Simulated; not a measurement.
Runs of the program on Cu2O (Cuprite). Symmetry: Pn-3m, No. 224, cubic system. The conventional cell has a = 4.260 Å, b = 4.260 Å, c = 4.260 Å, α = 90.00°, β = 90.00°, γ = 90.00°. Cu (site symmetry -3m) is surrounded by 2 O at 1.84 Å. Around O (site symmetry -43m) lie 4 Cu at 1.84 Å.

```csv
task,level,cell,smearing,points for each segment of the path,gap on the mesh (eV),pressure (GPa),relaxed volume (Å³/atom)
relaxation of cell and atoms,PBE+D3(BJ),relaxed,fermi-dirac 0.05 eV,-,0.55,0.0,(a)
relaxation of cell and atoms,LDA,relaxed,fermi-dirac 0.05 eV,-,0.71,0.0,12.06
relaxation of cell and atoms,revPBE+D3(BJ),relaxed,fermi-dirac 0.05 eV,-,(d),0.0,12.74
relaxation of cell and atoms,PBEsol+D3(BJ),relaxed,fermi-dirac 0.05 eV,-,0.63,0.0,12.21
single point,PBE,as given,gaussian 0.013 eV,-,0.53,(c),-
band structure,PBEsol,as given,fermi-dirac 0.05 eV,14,0.50,-3.2,-
relaxation of cell and atoms,BLYP,relaxed,fermi-dirac 0.05 eV,-,0.50,0.0,(b)
relaxation of cell and atoms,PBE+D4,relaxed,fermi-dirac 0.05 eV,-,0.54,0.0,12.82
```

Alike in all rows: potentials or basis built-in PAW; no spin polarisation; k mesh 6 × 6 × 6; cutoff (eV) 420.

Fill in the values left out.

(a) 12.81; (b) 13.86; (c) 3.2; (d) 0.56.

Caveats: the plane-wave basis is chosen anew once the cell has moved, so the energies of steps on either side of that aren't comparable (some runs); the PAW data sets come from PBE, with cores solved anew for the run's functional, which leaves a small shift of forces and pressure (some runs).

A k mesh can miss the band edges.

Run times: 8 timed runs behind this (inputs of 6 atoms) needed 6 to 40 s of wall time each (median 18 s), on 2 threads of Intel Xeon at 2.5 GHz (Skylake/Cascade Lake). Of these: PBE single point, 6 s; PBEsol band structure, 15 s; revPBE+D3(BJ) cell relaxation, 17 s; PBE+D4 cell relaxation, 19 s; LDA cell relaxation, 33 s; BLYP cell relaxation, 40 s. Each time covers all that its run computed. The hosts were shared, so the times are rough. The program was a development build.
